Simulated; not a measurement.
# ZrS2: band gap under strain, part 2 of 2

Plane waves, PAW. The steps go on from the part before.

## Step 5: -3.7 % equal strain in all directions: PBE

It is trigonal, P-3m1 (No. 164); conventional cell a = 3.538 Å, c = 5.640 Å, 20.38 Å³ an atom. Zr has 6 S at 2.53 Å; S has 3 Zr at 2.53 Å.

input.yaml

```yaml
crystal:
  lattice:
    - [3.5380430997, 0.0, 0.0]
    - [-1.7690215498, 3.064035204, 0.0]
    - [0.0, 0.0, 5.6398360696]
  atoms:
    - { symbol: Zr, position: [0.0, 0.0, 0.0] }
    - { symbol: S, position: [0.6666666667, 0.3333333333, 0.7356474506] }
    - { symbol: S, position: [0.3333333333, 0.6666666667, 0.2643525494] }
kpoints:
  mp_grid: { grid: [12, 12, 4] }
  band_path:
    path:
      - [0.0, 0.0, 0.0]
      - [0.5, 0.0, 0.0]
      - [0.3333333333, 0.3333333333, 0.0]
      - [0.0, 0.0, 0.5]
      - [0.5, 0.0, 0.5]
      - [0.3333333333, 0.3333333333, 0.5]
      - [0.0, 0.5, 0.5]
    npoints: 1
hamiltonian:
  xc: pbe
scf:
  occupations: { method: fermi_dirac, width: 0.02 }
  n_extra_bands: 4
output:
  forces: true
  stress: true
  eigenvalues: true
```

Command:

```bash
> dft run input.yaml --threads 4 --pin off --max-ram 5529MiB --backend cpu --events-out ev --progress --plain --runs-dir out
```

The log of the run:

```text
Warning: RAYON_NUM_THREADS=4 ignored (pool sized by the plan → 4); use --threads N
scf.n_extra_bands = 4 over 12 filled bands (N_el = 24.0): the run solves 16 bands
Engine: dft, aarch64-unknown-linux-gnu
Pseudopotentials: kind: paw
Pseudopotential: Zr, paw, valence charge 12, recommended cutoff 420 eV (normal), Zr.paw
Pseudopotential: S, paw, valence charge 6, recommended cutoff 420 eV (normal), S.paw
Functional definition: PBE
  parameter kappa = 0.804
  parameter beta = 0.06672455060314922
  exchange = pbe_x(kappa = kappa, mu = beta*pi^2/3)
  correlation = pbe_c(beta = beta)
Crystal: 3 atoms, lattice volume = 61.140 Å³
Basis set: ecut = 420 eV, 1177 PW (Γ), exchange–correlation on 48×48×80 points (8 copies of the dense FFT grid, shifted against one another)
Bands: 16, of which v1, the nominal top of the filled ones, is band 12 counted from 1 (11 counted from 0)
Symmetry: 12 space group operations
Space group: P-3m1 (ITA 164), of the structure as read, at distance tolerance 3.9e-5 Å
k-points: 69 of 576
Non-local potential: Zr, projectors of the file, l = 0: 3, l = 1: 2, l = 2: 2, l = 3: 2
Non-local potential: S, projectors of the file, l = 0: 2, l = 1: 2, l = 2: 2
PAW form: soft (Blöchl's): semilocal exchange-correlation on the pseudo side does not see the compensation charge
PAW one-centre angular grid: Zr, 590 points (default); XC on 64 Gauss nodes
PAW one-centre angular grid: S, 110 points (default); XC on 64 Gauss nodes
Initial density: superposition of atomic densities (neutral atoms: chi_scale 0, normalization atom), corrected by the library's trained network
Initial wavefunctions: pseudopotential atomic-orbital guess
Functional: x = pbe(κ = 0.804, μ = 0.2195149727645171), c = pbe(β = 0.06672455060314922)
SCF iter   1: F=—  HF=-5992.440743 eV  |F-HF|=—  |Δ(HF+E_count)|=         —  Δρ=1.39e-3  dr2=1.14e-3  ethr=1.77e-3  ⟨swp⟩=6.0  Hψ=6247  notcnv=0
preconditioner: auto → Resta (q_TF=auto, 2.335 Å⁻¹)  ε∞=6.5  [insulator: Δε(μ)=0.372 eV  Ē_g=8.114 eV  σ=0.020 eV  W_gap=1.00  n_scr=22 (ndim 8)  ℏωp=19.0 eV  f_vac=0.004  D(μ)=0.00/eV (n_scr^D=0)  ε∞_Penn≈6.5]
SCF iter   2: F=—  HF=-5992.439655 eV  |F-HF|=—  |Δ(HF+E_count)|=   1.09e-3  Δρ=7.41e-4  dr2=3.54e-4  ethr=4.74e-6  ⟨swp⟩=2.2  Hψ=2519  notcnv=0
SCF iter   3: F=—  HF=-5992.439877 eV  |F-HF|=—  |Δ(HF+E_count)|=   2.22e-4  Δρ=2.47e-4  dr2=9.22e-5  ethr=1.48e-6  ⟨swp⟩=2.0  Hψ=1521  notcnv=0
SCF iter   4: F=—  HF=-5992.439765 eV  |F-HF|=—  |Δ(HF+E_count)|=   1.13e-4  Δρ=9.50e-5  dr2=6.90e-6  ethr=3.84e-7  ⟨swp⟩=2.4  Hψ=1391  notcnv=0
SCF iter   5: F=—  HF=-5992.439768 eV  |F-HF|=—  |Δ(HF+E_count)|=   3.08e-6  Δρ=4.52e-5  dr2=4.07e-6  ethr=2.88e-8  ⟨swp⟩=2.0  Hψ=1526  notcnv=0
SCF iter   6: F=—  HF=-5992.439767 eV  |F-HF|=—  |Δ(HF+E_count)|=   6.07e-7  Δρ=1.93e-5  dr2=7.19e-7  ethr=1.70e-8  ⟨swp⟩=1.2  Hψ=1119  notcnv=0
SCF iter   7: F=-5992.439767 eV  HF=-5992.439767 eV  |F-HF|=1.52e-8  |Δ(HF+E_count)|=   1.09e-7  Δρ=3.04e-6  dr2=2.02e-8  ethr=4.17e-10  ⟨swp⟩=3.0  Hψ=4247  notcnv=0
SCF 1 converged in 7 iterations: F = -5992.439767 eV  dr2 = 2.02e-8
NSCF: frozen V_eff on 7 k-points
SCF converged after 7 iterations
Free energy (F): -5992.439767 eV
Harris-Foulkes:  -5992.439767 eV  (|F-HF|=1.52e-8)
Internal energy: -5992.439767 eV  (E = F + TS)
E sigma→0 (E₀):  -5992.439767 eV
Entropy (-TS):   -0.000000 eV (-0.000 meV/atom)
Fermi energy:    8.971652 eV
--- Per-component energies (eV) ---
  E_band       = -130.328654
  E_kinetic    = 550.753328
  E_local      = -1152.194901  (includes V_loc(G=0)·N_el)
  E_nonlocal   = 134.971304
  E_hartree    = 397.297373
  E_xc         = -358.352295
  E_vxc        = -369.004489  (∫ρ·V_xc dr)
  E_paw        = -4154.054801  (= ΣΔE_a)
  E_vpaw       = -89.444882  (= ΣTr[D̂ρ^β])
  E_aug_tail   = 0.000027  (compensation charges beyond the density's cutoff)
  E_ewald      = -1410.859801
  E_smearing   = -0.000000  (= −TS)
  E_closure    = -0.000000  (closes the sum)
  Σ components = -5992.439767   (vs F -5992.439767, Δ=0.00e0)
--- Forces (eV/Å), atoms counted from 1 ---
  atom   1  Zr     0.00000000     0.00000000    -0.00000000
  atom   2  S     -0.00000000     0.00000000    -0.09665125
  atom   3  S      0.00000000    -0.00000000     0.09665125
  max |Σ_I F_I| component: 1.39e-17 eV/Å
--- Stress (GPa, compression-positive) ---
        8.712587      -0.000000      -0.000000
       -0.000000       8.712587       0.000000
       -0.000000       0.000000       5.527875
  P = ⅓ Tr σ = 7.6510 GPa (76.510 kbar)
--- Band table (eV; the first three rows and the last of 69) ---
  k-point 0: bands = ["-40.1875", "-18.3091", "-18.1016", "-18.1016", "-4.5644", "-2.7439", "3.5564", "5.8250", "5.8250", "8.6182", "8.6182", "8.7940", "10.2310", "10.2310", "10.6643", "13.3420"]
  k-point 1: bands = ["-40.1875", "-18.3099", "-18.1016", "-18.1016", "-4.3770", "-3.0572", "4.1396", "5.8633", "5.8633", "7.6377", "8.4805", "8.4805", "10.1988", "10.1988", "11.0988", "13.6615"]
  k-point 2: bands = ["-40.1875", "-18.3108", "-18.1016", "-18.1016", "-4.0417", "-3.5079", "5.1770", "5.9042", "5.9042", "6.2664", "8.3486", "8.3486", "10.1658", "10.1658", "11.2812", "14.0143"]
  k-point 68: bands = ["-40.1523", "-18.3612", "-18.3612", "-18.2100", "-2.9848", "-2.9848", "4.7317", "4.7317", "5.4459", "6.1470", "6.6142", "6.6142", "11.2334", "11.3701", "11.3701", "14.6817"]
```

Run time: 1.3 s. Hardware: 4 threads of Arm Neoverse V1, shared host; peak memory 0.38 GiB.

Gap with PBE: 0.37 eV, valence top at Γ, conduction bottom at L. Least direct gap: 1.25 eV.

Band energies at the special points (eV, zero at the top of v, the last band that the electrons fill by count):

```csv
point,v−1,v,c,c+1
Γ,-0.18,0.00,1.44,1.44
M,-2.37,-1.51,0.65,3.47
K,-2.47,-1.67,2.32,3.18
A,-0.45,-0.45,1.37,1.37
L,-0.99,-0.89,0.37,3.45
H,-2.18,-2.18,2.44,2.58
```

## Step 6: -3.7 % equal strain in all directions: r2SCAN

Edit input.yaml of step 5 so:

```diff
@@ -22,5 +22,5 @@
 hamiltonian:
-  xc: pbe
+  xc: r2scan
 scf:
-  occupations: { method: fermi_dirac, width: 0.02 }
+  occupations: { method: fixed }
   n_extra_bands: 4
```

Command:

```bash
> dft run input.yaml --threads 4 --pin off --max-ram 5529MiB --backend cpu --events-out ev --progress --plain --runs-dir out
```

The log of the run, shortened:

```text
Warning: RAYON_NUM_THREADS=4 ignored (pool sized by the plan → 4); use --threads N
scf.n_extra_bands = 4 over 12 filled bands (N_el = 24.0): the run solves 16 bands
[...]
Pseudopotentials: kind: paw
Pseudopotential: Zr, paw, valence charge 12, recommended cutoff 500 eV (meta_gga), Zr.paw
Pseudopotential: S, paw, valence charge 6, recommended cutoff 500 eV (meta_gga), S.paw
Functional definition: r2SCAN
[...]
Crystal: 3 atoms, lattice volume = 61.140 Å³
Basis set: ecut = 500 eV, 1557 PW (Γ), exchange–correlation on 108×108×180 points (64 copies of the dense FFT grid, shifted against one another)
Bands: 16, of which v1, the nominal top of the filled ones, is band 12 counted from 1 (11 counted from 0)
Symmetry: 12 space group operations
Space group: P-3m1 (ITA 164), of the structure as read, at distance tolerance 3.9e-5 Å
k-points: 69 of 576
[...]
SCF iter   6: F=-6011.845069 eV  HF=-6011.845069 eV  |F-HF|=2.50e-9  |Δ(HF+E_count)|=   2.62e-7  Δρ=6.50e-6  dr2=5.18e-8  dr2_τ=1.34e-9  ethr=4.17e-10  ⟨swp⟩=7.0  Hψ=5586  notcnv=0
[...]
NSCF: frozen V_eff on 7 k-points
SCF converged after 6 iterations
Free energy (F): -6011.845069 eV
[...]
E sigma→0 (E₀):  -6011.845069 eV
Fermi energy:    8.616307 eV
[...]
--- Forces (eV/Å), atoms counted from 1 ---
  atom   1  Zr     0.00000000     0.00000000    -0.00000000
  atom   2  S      0.00000000     0.00000000     0.04439425
  atom   3  S      0.00000000    -0.00000000    -0.04439425
[...]
--- Stress (GPa, compression-positive) ---
        9.298189      -0.000000      -0.000000
       -0.000000       9.298189       0.000000
        0.000000       0.000000       4.535744
  P = ⅓ Tr σ = 7.7107 GPa (77.107 kbar)
--- Band table (eV; the first three rows and the last of 69) ---
  k-point 0: bands = ["-42.0451", "-19.4566", "-19.2468", "-19.2468", "-5.3102", "-3.4265", "3.2654", "5.5224", "5.5224", "8.4189", "8.4189", "8.6163", "10.3510", "10.3510", "10.8303", "13.4875"]
[...]
```

Run time: 3 s. Hardware: 4 threads of Arm Neoverse V1, shared host; peak memory 0.53 GiB.

The r2SCAN gap is 0.66 eV and indirect (Γ to L), with 1.57 eV as the least direct one.

Stress along x, y, z: 9.30, 9.30, 4.54 GPa (compression positive).

## Step 7: -3.7 % equal strain in all directions: HSE06

Edit input.yaml of step 6 so:

```diff
@@ -10,3 +10,3 @@
 kpoints:
-  mp_grid: { grid: [12, 12, 4] }
+  mp_grid: { grid: [6, 6, 4] }
   band_path:
@@ -22,3 +22,3 @@
 hamiltonian:
-  xc: r2scan
+  xc: hse06
 scf:
@@ -30 +30,5 @@
   eigenvalues: true
+  write_density: true
+  write_potential: true
+  elf: true
+  volumetric_format: npy
```

Command:

```bash
> dft run input.yaml --threads 4 --pin off --max-ram 5529MiB --backend cpu --events-out ev --progress --plain --runs-dir out
```

The log of the run, shortened:

```text
Warning: output.stress: scf.convergence.dr2_threshold = 1e-7 eV (the SCF's general default) is looser than the 3e-10 eV advised for a printed stress (1e-10 eV for each atom of the cell: 3). What an SCF threshold leaves in a stress goes as its square root, and in the free energy as the [...]
Warning: output.stress: scf.exx.energy_threshold = 1e-6 eV is looser than the 3e-8 eV advised for a stress under a hybrid functional (1e-8 eV for each atom of the cell: 3). Every SCF of the exchange loop can meet its threshold on dr2 while the loop round them stops early: no threshold on [...]
Warning: RAYON_NUM_THREADS=4 ignored (pool sized by the plan → 4); use --threads N
scf.n_extra_bands = 4 over 12 filled bands (N_el = 24.0): the run solves 16 bands
[...]
Pseudopotentials: kind: paw
Pseudopotential: Zr, paw, valence charge 12, recommended cutoff 420 eV (normal), Zr.paw
Pseudopotential: S, paw, valence charge 6, recommended cutoff 420 eV (normal), S.paw
Functional definition: HSE06
[...]
davidson cushion auto → on  (no smearing: the cushion is to keep the highest requested band from converging to the state above it; pin scf.eigensolver.cushion to override)
[...]
hybrid outer 2: dexx = +2.395e-7 eV, tail = 4.02e-9 eV, Δε = 7.40e-4 eV (about 1.49e-5 eV left of the loop's levels), ΔF = 4.11e-3 eV/Å (tail 3.30e-4)
NSCF: frozen V_eff on 7 k-points
hybrid SCF converged: 2 outer / 12 inner (+5 warm-up), last move |dexx| = 2.39e-7 eV, tail = 4.02e-9 eV
Stability not checked: this state was not tested for a lower state beside it, because the functional holds exact exchange (a hybrid, or Hartree-Fock), whose exchange loop this test does not read (fock_operator; see scf.lower_state_search)
Free energy (F): -5996.099585 eV
Frozen-core exchange: fock
[...]
E sigma→0 (E₀):  -5996.099585 eV
Fermi energy:    8.341158 eV
[...]
--- Forces (eV/Å), atoms counted from 1 ---
  atom   1  Zr     0.00000000     0.00000000    -0.00000000
  atom   2  S     -0.00000000     0.00000000     0.18585634
  atom   3  S      0.00000000    -0.00000000    -0.18585634
[...]
--- Stress (GPa, compression-positive) ---
        8.077939      -0.000000       0.000000
       -0.000000       8.077939      -0.000000
        0.000000       0.000000       3.648340
  P = ⅓ Tr σ = 6.6014 GPa (66.014 kbar)
--- Band table (eV; the first three rows and the last of 24) ---
  k-point 0: bands = ["-44.0965", "-20.8407", "-20.5962", "-20.5962", "-6.4680", "-4.4376", "2.5110", "5.0228", "5.0228", "8.1346", "8.1346", "8.3412", "10.6142", "10.6142", "11.1165", "13.8339"]
[...]
```

Run time: 35 s. Hardware: 4 threads of Arm Neoverse V1, shared host; peak memory 1.4 GiB.

Gap with HSE06: 1.08 eV, valence top at Γ, conduction bottom at L. Least direct gap: 2.10 eV.

## Step 8: What strain did

What follows sums up all 2 parts.

Least gap in eV (negative: overlap):

| state | PBE | r2SCAN | HSE06 |
| --- | --- | --- | --- |
| +1.7 % shear in the xy plane | 0.85 | 1.15 | 1.63 |
| -3.7 % equal strain in all directions | 0.37 | 0.66 | 1.08 |

In words: Where both were run, the HSE06 gap lies +0.71 to +0.78 eV from PBE's, each on its own k points. In PBE the gap is least under -3.7 % equal strain in all directions (0.37 eV) and largest under +1.7 % shear in the xy plane (0.85 eV).
